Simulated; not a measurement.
## CsAu under changes of volume

One of the cells (38.600 Å³/atom); the others are scaled copies at fixed shape and fractional positions:

```
Au Cs
1.0
     4.25800    0.00000    0.00000
     0.00000    4.25800    0.00000
     0.00000    0.00000    4.25800
Au Cs
1 1
Direct
  0.00000 0.00000 0.00000
  0.50000 0.50000 0.50000
```

* Program: an electronic-structure code
* Functional: LDA
* Potentials or basis: all-electron LAPW, scalar-relativistic
* Basis error allowed: 0.001 eV/atom
* k mesh: 6 × 6 × 6
* Occupations: fermi-dirac, width 0.05 eV
* Spin: no spin polarisation

```tsv
volume (Å³/atom)	energy over the lowest point (meV/atom)	pressure (GPa)	gap on the mesh (eV)
36.284	0.00	-1.5	0.81
37.056	7.87	-1.8	0.84
37.828	16.85	-2.0	0.86
38.600	26.79	-2.2	0.89
39.372	37.54	-2.3	0.92
40.144	?	?	?
40.916	61.03	-2.6	0.97
```

**Question.** What does the run at 40.144 Å³/atom give?

**Answer.** Energy over the lowest point 48.99 meV/atom; pressure -2.4 GPa; gap on the mesh 0.94 eV.

Worked out: A Birch-Murnaghan fit of order 3 (a polynomial in V^(-2/3)) to the other rows has no minimum within the range. It gives 48.99 meV/atom at 40.144 Å³/atom, against the run's 48.99, and -dE/dV = -2.4 GPa, against -2.4. A straight line through the other rows of the gap, of slope 1.33 eV per unit of ln V, gives 0.94 eV, against the run's 0.94.

Energies are extrapolated to zero smearing.

Caveats: spin-orbit coupling is left out, which moves the levels of the heavy elements.

A mesh can miss the band edges.

Cost: 7 timed runs behind this (LDA single point; inputs of 2 atoms) took 6.3 to 6.6 s of wall time each (median 6.5 s), on one thread of Arm Neoverse V1. Launch command: `dft run input.yaml --threads 1 --pin off --max-ram 3072MiB --backend cpu --events-out ev --progress --plain --runs-dir out`. The hosts were shared, so the times are rough. The program was a development build.
